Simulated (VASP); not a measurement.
# BeSe (F-43m) in VASP: notebook

One crystal, BeSe, is run at these levels: PBE0, PBE, HSE06, HSE03; tasks: band structure, G0W0 quasiparticle levels, RPA correlation energy.

All numbers are computed with VASP 6.6.1; they aren't measurements. Logs are shortened: lines on timing, memory, paths and dates and some standing lists are left out, and cuts for length are marked.

## (1) The crystal as given

The structure is cubic, space group F-43m (No. 216). The conventional cell has a = 5.070 Å, b = 5.070 Å, c = 5.070 Å, α = 90.00°, β = 90.00°, γ = 90.00°. Se (site symmetry -43m) has 4 Be at 2.20 Å as nearest neighbours. Be (site symmetry -43m) has 4 Se at 2.20 Å as nearest neighbours.

## (2) Band structure, PBE0

File POSCAR:

```
BeSe
1.0
    0.0000000000      2.5350000000      2.5350000000
    2.5350000000      0.0000000000      2.5350000000
    2.5350000000      2.5350000000      0.0000000000
Se Be
1 1
Direct
    0.7500000000      0.7500000000      0.7500000000
    0.0000000000      0.0000000000      0.0000000000
```

File INCAR.step1:

```
SYSTEM = BeSe
PREC     = Accurate       ! precision mode
ENCUT    = 520            ! plane-wave cutoff, eV
EDIFF    = 1E-5           ! SCF threshold, eV
ISMEAR   = 0              ! smearing method
SIGMA    = 0.02           ! smearing width, eV
LREAL    = .False.        ! projectors in reciprocal space
LASPH    = .True.         ! aspherical terms in the spheres
NELM     = 100            ! most SCF steps
ALGO     = Normal         ! electronic algorithm
ISIF     = 2              ! what is computed and relaxed
LWAVE    = .True.         ! write WAVECAR
LCHARG   = .False.        ! write CHGCAR
GGA      = PE             ! functional
KPAR     = 4
```

File INCAR.step2:

```
SYSTEM = BeSe
PREC     = Accurate       ! precision mode
ENCUT    = 520            ! plane-wave cutoff, eV
EDIFF    = 1E-7           ! SCF threshold, eV
ISMEAR   = 0              ! smearing method
SIGMA    = 0.02           ! smearing width, eV
LREAL    = .False.        ! projectors in reciprocal space
LASPH    = .True.         ! aspherical terms in the spheres
NELM     = 100            ! most SCF steps
ALGO     = Normal         ! electronic algorithm
ISIF     = 2              ! what is computed and relaxed
LWAVE    = .False.        ! write WAVECAR
LCHARG   = .False.        ! write CHGCAR
GGA      = PE             ! functional
LHFCALC  = .True.         ! exact exchange
AEXX     = 0.25           ! exact-exchange fraction
PRECFOCK = Fast         
HFRCUT   = -1           
ISTART   = 1            
KPAR     = 4
```

File KPOINTS:

```
regular mesh
0
Gamma
  6 6 6
  0 0 0
```

File KPOINTS_OPT:

```
path GXWKGLUWLK,UX
12
line-mode
reciprocal
 0.0000000000  0.0000000000  0.0000000000  G
 0.5000000000  0.0000000000  0.5000000000  X

 0.5000000000  0.0000000000  0.5000000000  X
 0.5000000000  0.2500000000  0.7500000000  W

 0.5000000000  0.2500000000  0.7500000000  W
 0.3750000000  0.3750000000  0.7500000000  K

 0.3750000000  0.3750000000  0.7500000000  K
 0.0000000000  0.0000000000  0.0000000000  G

 0.0000000000  0.0000000000  0.0000000000  G
 0.5000000000  0.5000000000  0.5000000000  L

 0.5000000000  0.5000000000  0.5000000000  L
 0.6250000000  0.2500000000  0.6250000000  U

 0.6250000000  0.2500000000  0.6250000000  U
 0.5000000000  0.2500000000  0.7500000000  W

 0.5000000000  0.2500000000  0.7500000000  W
 0.5000000000  0.5000000000  0.5000000000  L

 0.5000000000  0.5000000000  0.5000000000  L
 0.3750000000  0.3750000000  0.7500000000  K

 0.6250000000  0.2500000000  0.6250000000  U
 0.5000000000  0.0000000000  0.5000000000  X
```

Potentials or basis: VASP PAW PBE potentials, release 64 (Se, Be).

Launch:

```
> cat potpaw_PBE.64/Se/POTCAR potpaw_PBE.64/Be/POTCAR > POTCAR
> cp INCAR.step1 INCAR
> mpirun -np 4 vasp_std > vasp.out
> cp INCAR.step2 INCAR
> mpirun -np 4 vasp_std > vasp.out
```

OUTCAR:

```text
SYSTEM = BeSe
   PREC = Accurate
   ENCUT = 520
   EDIFF = 1E-7
   ISMEAR = 0
   LREAL = .False.
   LASPH = .True.
   NELM = 100
   ISIF = 2
   GGA = PE
   LHFCALC = .True.
   AEXX = 0.25
   PRECFOCK = Fast
   ISTART = 1

 ion  position               nearest neighbor table
   1  0.750  0.750  0.750-   2 2.20   2 2.20   2 2.20   2 2.20
   2  0.000  0.000  0.000-   1 2.20   1 2.20   1 2.20   1 2.20

  LATTYP: Found a face centered cubic cell.
 ALAT       =     5.0700000000

  Lattice vectors:

 A1 = (   0.0000000000,   2.5350000000,   2.5350000000)
 A2 = (   2.5350000000,   0.0000000000,   2.5350000000)
 A3 = (   2.5350000000,   2.5350000000,   0.0000000000)

Analysis of symmetry for initial positions (statically):
=====================================================================
 Subroutine PRICEL returns:
 Original cell was already a primitive cell.

 Routine SETGRP: Setting up the symmetry group for a
 face centered cubic supercell.

 Subroutine GETGRP returns: Found 24 space group operations
 (whereof 24 operations were pure point group operations)
 out of a pool of 48 trial point group operations.

The static configuration has the point symmetry T_d .

Analysis of symmetry for dynamics (positions and initial velocities):
=====================================================================
 Subroutine PRICEL returns:
 Original cell was already a primitive cell.

 Routine SETGRP: Setting up the symmetry group for a
 face centered cubic supercell.

 Subroutine GETGRP returns: Found 24 space group operations
 (whereof 24 operations were pure point group operations)
 out of a pool of 48 trial point group operations.

The dynamic configuration has the point symmetry T_d .

 Subroutine INISYM returns: Found 24 space group operations
 (whereof 24 operations are pure point group operations),
 and found     1 'primitive' translations

----------------------------------------------------------------------------------------

                                     Primitive cell

  volume of cell :      32.5810

  direct lattice vectors                    reciprocal lattice vectors
     0.000000000  2.535000000  2.535000000    -0.197238659  0.197238659  0.197238659
     2.535000000  0.000000000  2.535000000     0.197238659 -0.197238659  0.197238659
     2.535000000  2.535000000  0.000000000     0.197238659  0.197238659 -0.197238659

  length of vectors
     3.585031381  3.585031381  3.585031381     0.341627378  0.341627378  0.341627378

  position of ions in fractional coordinates (direct lattice)
     0.750000000  0.750000000  0.750000000
     0.000000000  0.000000000  0.000000000

  ion indices of the primitive-cell ions
   primitive index   ion index
                 1           1
                 2           2

----------------------------------------------------------------------------------------

 KPOINTS: regular mesh

Automatic generation of k-mesh.
 Grid dimensions read from file:
 generate k-points for:    6    6    6

 Generating k-lattice:

  Cartesian coordinates                     Fractional coordinates (reciprocal lattice)
    -0.032873110  0.032873110  0.032873110     0.166666667  0.000000000  0.000000000
     0.032873110 -0.032873110  0.032873110     0.000000000  0.166666667  0.000000000
     0.032873110  0.032873110 -0.032873110     0.000000000  0.000000000  0.166666667

  Length of vectors
     0.056937896  0.056937896  0.056937896

  Shift w.r.t. Gamma in fractional coordinates (k-lattice)
     0.000000000  0.000000000  0.000000000

 Subroutine IBZKPT returns following result:
 ===========================================

 Found     16 irreducible k-points:

 Following reciprocal coordinates:
            Coordinates               Weight
  0.000000  0.000000  0.000000      1.000000
  0.166667  0.000000  0.000000      8.000000
  0.333333  0.000000  0.000000      8.000000
  0.500000  0.000000  0.000000      4.000000
  0.166667  0.166667  0.000000      6.000000
  0.333333  0.166667  0.000000     24.000000
[... 8 lines left out ...]
 -0.333333  0.333333  0.166667     24.000000
 -0.333333  0.500000  0.166667     12.000000
   k-points           NKPTS =     16   k-points in BZ     NKDIM =    216   number of bands    NBANDS=      8
   number of dos      NEDOS =    301   number of ions     NIONS =      2
   total plane-waves  NPLWV =  21952
   dimension x,y,z NGX =    28 NGY =   28 NGZ =   28
   dimension x,y,z NGXF=    56 NGYF=   56 NGZF=   56
   ions per type =               1   1
   NGX,Y,Z   is equivalent  to a cutoff of  12.98, 12.98, 12.98 a.u.
   NGXF,Y,Z  is equivalent  to a cutoff of  25.97, 25.97, 25.97 a.u.
 SYSTEM =  BeSe
   PREC   = accura    normal or accurate (medium, high low for compatibility)
   ISTART =      1    job   : 0-new  1-cont  2-samecut
   ICHARG =      0    charge: 1-file 2-atom 10-const
   ISPIN  =      1    spin polarized calculation?
   LNONCOLLINEAR =      F non collinear calculations
   LSORBIT =      F    spin-orbit coupling
   LASPH  =      T    aspherical Exc in radial PAW
   ENCUT  =  520.0 eV  38.22 Ry    6.18 a.u.   6.67  6.67  6.67*2*pi/ulx,y,z
   NELM   =    100;   NELMIN=  2; NELMDL=  0     # of ELM steps
   EDIFF  = 0.1E-06   stopping-criterion for ELM
   LREAL  =      F    real-space projection
   EDIFFG = 0.1E-05   stopping-criterion for IOM
   NSW    =      0    number of steps for IOM
   IBRION =     -1    ionic relax: 0-MD 1-quasi-New 2-CG
   NFREE  =      0    steps in history (QN), initial steepest desc. (CG)
   ISIF   =      2    stress and relaxation
   ISYM   =      3    0-nonsym 1-usesym 2-fastsym
   POTIM  = 0.5000    time-step for ionic-motion
   TEBEG  =    0.0;   TEEND  =   0.0 temperature during run
   PSTRESS=    0.0 pullay stress
   NELECT =       8.0000    total number of electrons
   NUPDOWN=      -1.0000    fix difference up-down
   EMIN   =  10.00;   EMAX   =-10.00  energy-range for DOS
   EFERMI =   0.00;   METHOD = LEGACY
   ISMEAR =     0;   SIGMA  =   0.02  broadening in eV -4-tet -1-fermi 0-gaus
   EFERMI_NEDOS =   21; number of points for ismear=-14 and -15
   IALGO  =     38    algorithm
   IMIX   =      1    mixing-type and parameters
     AMIX     =   0.40;   BMIX     =  1.00
     AMIX_MAG =   1.60;   BMIX_MAG =  1.00
  volume/ion in A,a.u.               =      16.29       109.93
  Fermi-wavevector in a.u.,A,eV,Ry     =   1.025141  1.937235 14.298549  1.050914
  Thomas-Fermi vector in A             =   2.158965
   LORBIT       =      0    0 simple, 1 ext, 2 COOP (PROOUT), +10 PAW based schemes
   GGA     = PE    functional components
   LHFCALC =     T    Hartree Fock is set to
   PRECFOCK=fast      Normal, Fast or Accurate (Low or Medium for compatibility)
   ENCUT4O =  -1.0   cutoff for four orbital integrals eV
   NKREDX  =     1    reduce k-point grid by
   NKREDY  =     1    reduce k-point grid by
   NKREDZ  =     1    reduce k-point grid by
   AEXX    =    0.2500 exact exchange contribution
   HFSCREEN=    0.0000 screening length (either q_TF or 0.3 A-1)
   HFSCREENC=   0.0000 screening length for correlation (either q_TF or 0.3 A-1)
   ENCUTFOCK=  -1.0 apply spherical cutoff to Coloumb kernel
   IVDW    =     0    specifies the selected vdW correction
   LEPSILON=     F    determine dielectric tensor
   LRPA    =     F    only Hartree local field effects (RPA)
 non-spin polarized calculation
 Gauss-broadening in eV      SIGMA  =   0.02
  energy-cutoff  :      520.00
  volume of cell :       32.58
 maximum number of plane-waves:       899
 NGX is ok and might be reduce to    28
  NGX = 16; NGY = 16; NGZ = 16

 number of electron       8.0000001 magnetization

 Free energy of the ion-electron system (eV)
  ---------------------------------------------------
  ext. energy  EPLUGINS =         0.00000000
  ---------------------------------------------------
  free energy    TOTEN  =       -10.68498724 eV

  energy without entropy =      -10.68498724  energy(sigma->0) =      -10.68498724

 E-fermi :   2.9720     XC(G=0):  -7.6023

 val. band max:        2.8357131781   @ k =   0.0000   0.0000   0.0000
 cond. band min:       6.8960344049   @ k =   0.5000   0.5000   0.0000
 fundamental gap:      4.0603212269
 Fermi energy:         2.9719575112

 k-point     1 :       0.0000    0.0000    0.0000
  band No.  band energies     occupation
      1     -12.6600      2.00000
      2       2.8357      2.00000
      3       2.8357      2.00000
      4       2.8357      2.00000
      5       9.3283      0.00000
      6       9.6193      0.00000
      7       9.6193      0.00000
      8       9.6193      0.00000

 k-point     2 :       0.1667    0.0000    0.0000
  band No.  band energies     occupation
      1     -12.3390      2.00000
      2       0.5638      2.00000
      3       2.4405      2.00000
      4       2.4405      2.00000
      5       9.2860      0.00000
      6      10.2473      0.00000
      7      10.2473      0.00000
      8      11.8979      0.00000

 k-point     3 :       0.3333    0.0000    0.0000
  band No.  band energies     occupation
      1     -11.5488      2.00000
      2      -2.4708      2.00000
      3       1.8330      2.00000
      4       1.8330      2.00000
      5       9.1269      0.00000
      6      10.7151      0.00000
      7      10.7151      0.00000
      8      14.5239      0.00000
[... 122 lines left out ...]
 k-point    15 :      -0.3333    0.3333    0.1667
  band No.  band energies     occupation
      1     -10.5781      2.00000
      2      -2.8205      2.00000
      3      -1.2172      2.00000
      4       0.0564      2.00000
      5      10.2329      0.00000
      6      10.8853      0.00000
      7      13.7956      0.00000
      8      14.1510      0.00000

 k-point    16 :      -0.3333    0.5000    0.1667
  band No.  band energies     occupation
      1     -10.4175      2.00000
      2      -2.6166      2.00000
      3      -1.1432      2.00000
      4      -0.8194      2.00000
      5       9.0964      0.00000
      6      10.5560      0.00000
      7      14.0332      0.00000
      8      14.8035      0.00000

------------------------ aborting loop because EDIFF is reached ----------------------------------------

  FORCE on cell =-STRESS in cart. coord.  units (eV):
  Direction    XX          YY          ZZ          XY          YZ          ZX
  --------------------------------------------------------------------------------------
  -------------------------------------------------------------------------------------
  Total        0.7995249      0.7995249      0.7995249      0.0000000      0.0000000      0.0000000
  in kB       39.3168494     39.3168494     39.3168494      0.0000000      0.0000000      0.0000000
  external PRESSURE =      39.3168494 kB  Pullay stress =       0.0000000 kB

 VOLUME and BASIS-vectors are now :
 -----------------------------------------------------------------------------
  energy-cutoff  :      520.00
  volume of cell :       32.58
      direct lattice vectors                 reciprocal lattice vectors
     0.000000000  2.535000000  2.535000000    -0.197238659  0.197238659  0.197238659
     2.535000000  0.000000000  2.535000000     0.197238659 -0.197238659  0.197238659
     2.535000000  2.535000000  0.000000000     0.197238659  0.197238659 -0.197238659

 POSITION                                       TOTAL-FORCE (eV/Angst)
 -----------------------------------------------------------------------------------
      3.80250      3.80250      3.80250         0.000000      0.000000      0.000000
      0.00000      0.00000      0.00000        -0.000000     -0.000000     -0.000000
 -----------------------------------------------------------------------------------
    total drift:                               -0.000000     -0.000000     -0.000000

  FREE ENERGIE OF THE ION-ELECTRON SYSTEM (eV)
  ---------------------------------------------------
  free  energy   TOTEN  =       -10.6849872411 eV

  energy  without entropy=      -10.6849872411  energy(sigma->0) =      -10.68498724
```

It took 2 min on 4 MPI ranks of Intel Xeon 6975P-C (Granite Rapids), shared host; peak memory 0.21 GiB.

Results:

```yaml
Free_energy: -10.6850 eV
Pressure: 3.9 GPa
Band_gap_on_the_k_mesh: 4.06 eV, indirect (least direct gap 6.49 eV)
Band_gap_along_the_path: 4.06 eV, indirect (least direct gap 6.49 eV)
```

Levels at the corners of the path, in eV from the valence-band top:
```tsv
point	band 2	band 3	band 4	band 5	band 6	band 7
Γ	0.00	0.00	0.00	6.49	6.78	6.78
X	-5.91	-3.09	-3.09	4.06	5.80	14.42
X	-5.91	-3.09	-3.09	4.06	5.80	14.42
W	-5.12	-4.44	-3.82	7.88	9.21	9.29
W	-5.12	-4.44	-3.82	7.88	9.21	9.29
K	-5.42	-4.68	-2.58	5.31	8.72	12.08
K	-5.42	-4.68	-2.58	5.31	8.72	12.08
Γ	0.00	0.00	0.00	6.49	6.78	6.78
Γ	0.00	0.00	0.00	6.49	6.78	6.78
L	-6.64	-1.25	-1.25	6.22	7.78	7.78
L	-6.64	-1.25	-1.25	6.22	7.78	7.78
U	-5.42	-4.68	-2.58	5.31	8.72	12.08
U	-5.42	-4.68	-2.58	5.31	8.72	12.08
W	-5.12	-4.44	-3.82	7.88	9.21	9.29
W	-5.12	-4.44	-3.82	7.88	9.21	9.29
L	-6.64	-1.25	-1.25	6.22	7.78	7.78
L	-6.64	-1.25	-1.25	6.22	7.78	7.78
K	-5.42	-4.68	-2.58	5.31	8.72	12.08
U	-5.42	-4.68	-2.58	5.31	8.72	12.08
X	-5.91	-3.09	-3.09	4.06	5.80	14.42
```

Caveat: the PAW data sets were made with another functional, which shifts forces and pressure a little.

[end of part 1 of 3]
